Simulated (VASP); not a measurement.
# Find the fault: GaSb, energy and pressure at two fixed cells

GaSb, R3m (no. 160), 2 atoms in the cell. vdW-DF; PAW potentials Sb, Ga_d (PBE set).

The run ends normally, but its results are wrong: pressure 0.35 in place of 4.98 GPa; energy difference 2.2 in place of -22.0 meV/atom; gap on the mesh 0.067 in place of 0.203 eV.

The input:

INCAR:
```
SYSTEM = GaSb
PREC     = Accurate       ! precision mode
ENCUT    = 520            ! plane-wave cutoff, eV
EDIFF    = 1E-7           ! SCF threshold, eV
ISMEAR   = 0              ! smearing method
SIGMA    = 0.02           ! smearing width, eV
LREAL    = .False.        ! projectors in reciprocal space
LASPH    = .True.         ! aspherical terms in the spheres
GGA_COMPAT= .False.      
ALGO     = Normal         ! electronic algorithm
NELM     = 150            ! most SCF steps
ISIF     = 2              ! what is computed and relaxed
LWAVE    = .False.        ! write WAVECAR
LCHARG   = .False.        ! write CHGCAR
GGA      = RE             ! functional
LUSE_VDW = .True.       
AGGAC    = 1.0          
NBANDS   = 16             ! bands
KPAR     = 4             
```

KPOINTS:
```
Automatic mesh
0
Gamma
  6 6 6
  0 0 0
```

POSCAR.step1:
```
GaSb
1.0
    0.0000000000      3.0892890986      3.0892890986
    3.0892890986      0.0000000000      3.0892890986
    3.0892890986      3.0892890986      0.0000000000
Sb Ga
1 1
Direct
    0.7500000000      0.7500000000      0.7500000000
    0.0047184600      0.0047184600      0.0047184600
```

POSCAR.step2:
```
GaSb
1.0
    0.0000000000      3.0590000000      3.0590000000
    3.0590000000      0.0000000000      3.0590000000
    3.0590000000      3.0590000000      0.0000000000
Sb Ga
1 1
Direct
    0.7500000000      0.7500000000      0.7500000000
    0.0047184600      0.0047184600      0.0047184600
```

Commands (each step's output is kept before the next begins):
```
cat potpaw_PBE.64/Sb/POTCAR potpaw_PBE.64/Ga_d/POTCAR > POTCAR
cp POSCAR.step1 POSCAR
mpirun -np 4 vasp_std > vasp.out
rm WAVECAR CHG
cp POSCAR.step2 POSCAR
mpirun -np 4 vasp_std > vasp.out
```

## Answer

Cause: semilocal correlation left on beside the nonlocal term. The van der Waals functional takes its semilocal correlation from the LDA. With AGGAC = 1 the GGA's correlation is counted too.

Changes that mend it:
```
(all steps)
- AGGAC = 1.0
+ AGGAC = 0.0
```

The working inputs serve as the yardstick here. Their own meshes and cutoffs needn't be converged.

Cost: 3 timed runs behind this (inputs of 2 atoms) took 1.7 to 32 min of wall time each, on 4 MPI ranks of Intel Xeon Platinum 8488C (Sapphire Rapids). Of these: vdW-DF relaxation, 32 min. The hosts were shared, so the times are rough.
